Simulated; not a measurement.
ZrO2: the effect of Hubbard term

ZrO2:

```xyz
9
Lattice="5.4206 0.0000 0.0000 -1.9381 5.0684 0.0000 -1.7099 -2.4858 4.8866" Properties=species:S:1:pos:R:3 pbc="T T T"
Zr    2.7103    0.0000    0.0000
Zr    1.2618    2.8994    2.4417
Zr    0.5109   -0.3168    2.4449
O    -0.2266    3.6168    1.1261
O     4.1879   -0.5494    1.3953
O     0.0888    1.3992    3.4798
O    -2.4152    3.1320    3.4912
O     1.6838    1.1833    1.4068
O     1.9992   -1.0342    3.7605
```

The cell comes from a database or a generator and needn't be the stable form of this composition.

Alike in all runs:

| Quantity | Value |
| --- | --- |
| Program | unnamed code |
| Task | density of states |
| Functional | r2SCAN |
| Potentials or basis | built-in PAW |
| Cutoff | 500 eV (not typed: the program's choice for these potentials) |
| k mesh | 5 × 5 × 5 |
| Occupations | fermi-dirac, width 0.05 eV |
| Spin | no spin polarisation |
| Hubbard projectors | ortho-atomic (the default) |
| Double counting | fll (the default) |

Q: One run gave: gap on the mesh 5.67 eV; pressure 8.0 GPa; largest force 0.29 eV/Å. Which Hubbard term did it use?
A. Zr d U = 6 eV
B. Zr d U = 8 eV
C. Zr d U = 5 eV

A: B.

```tsv
Hubbard term	gap on the mesh (eV)	pressure (GPa)	largest force (eV/Å)
Zr d U = 5 eV	5.64	4.6	0.15
Zr d U = 6 eV	5.68	5.7	0.20
Zr d U = 8 eV	5.67	8.0	0.29
```

Caveats: odd divisions of the mesh miss points on the zone boundary, where band edges often lie, so the gap on the mesh can be too wide; the PAW data sets come from PBE, with cores solved anew for the run's functional, which leaves a small shift of forces and pressure; the density of states is complete only up to the lowest level of the last band computed.

A k mesh can miss the band edges.

Runs at the PBE level aren't shown here.

Time and hardware: 3 timed runs behind this (inputs of 9 atoms) took 64 to 65 s of wall time each, on 4 threads of Arm Neoverse N1. Launch command: `dft run input.yaml --threads 4 --pin off --max-ram 11264MiB --backend cpu --events-out ev --progress --plain --runs-dir out`. The hosts were shared, and the program was a development build.
